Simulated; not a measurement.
Runs of the program on Tl. It takes space group P6_3/mmc (No. 194, hexagonal). The conventional cell has a = 3.456 Å, b = 3.456 Å, c = 5.525 Å, α = 90.00°, β = 90.00°, γ = 120.00°. Tl (site symmetry -6m2) has 12 Tl at 3.41 to 3.46 Å as nearest neighbours.

```tsv
level	pressure (GPa)
PBE	(a)
r2SCAN	2.1
LDA	-1.6
PBEsol	0.2
```

Alike in all rows: task band structure; potentials or basis all-electron LAPW, scalar-relativistic; no spin polarisation; cell as given; k mesh 9 × 9 × 5; cutoff (eV) 167; smearing fermi-dirac 0.05 eV; basis error allowed 0.001 eV/atom.

Estimate the missing entries.

(a) 3.4.

Run times: 4 timed runs behind this (inputs of 2 atoms) needed 16 to 20 s of wall time each, on one thread of Arm Neoverse V2. The hosts were shared, so the times are rough. The program was a development build.
